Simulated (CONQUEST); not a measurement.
AlGaN2: equation of state with PBEsol

Crystal: AlGaN2.

```xyz
4
Lattice="3.1409 0.0000 0.0000 0.0000 3.1409 0.0000 0.0000 0.0000 4.4238" Properties=species:S:1:pos:R:3 pbc="T T T"
Ga    0.0000    0.0000    0.0000
Al    1.5704    1.5704    2.2119
N     1.5704    0.0000    3.2660
N     0.0000    1.5704    1.1579
```

The cell comes from a database or a generator and needn't be the stable form of this composition.

```
Program             : CONQUEST 1.3
Task                : equation of state
Functional          : PBEsol
Potentials or basis : PseudoDojo NC PBEsol, DZP, grid of 36 × 36 × 48 points
k mesh              : 9 × 9 × 6
Occupations         : fermi-dirac, width 0.05 eV
Spin                : no spin polarisation
```

- Equilibrium volume: 11.10 Å³/atom
- Bulk modulus at fixed shape and positions: 198 GPa
- Pressure derivative of the bulk modulus: 2.7 (rough: it moves with the points fitted)

Energy against volume, from the lowest point:
| volume (Å³/atom) | energy (meV/atom) |
| --- | --- |
| 10.256 | 43.70 |
| 10.474 | 23.68 |
| 10.692 | 9.76 |
| 10.910 | 1.90 |
| 11.129 | 0.00 |
| 11.347 | 3.49 |
| 11.565 | 11.26 |

All runs of the series together: 19 min on 1 thread of Intel(R) Xeon(R) Platinum 8488C (Sapphire Rapids), with other jobs on the host.

Caveat: the fit is doubtful: noisy points or a state that changes with volume; the DZP basis gives volumes some 2 % larger than converged bases do, and moduli off by several per cent; the cell was scaled at fixed shape and fractional positions, which overstates the stiffness of a crystal with free parameters, most of all of layers and chains; the basis of atomic orbitals isn't converged, which shifts pressures, moduli and gaps.
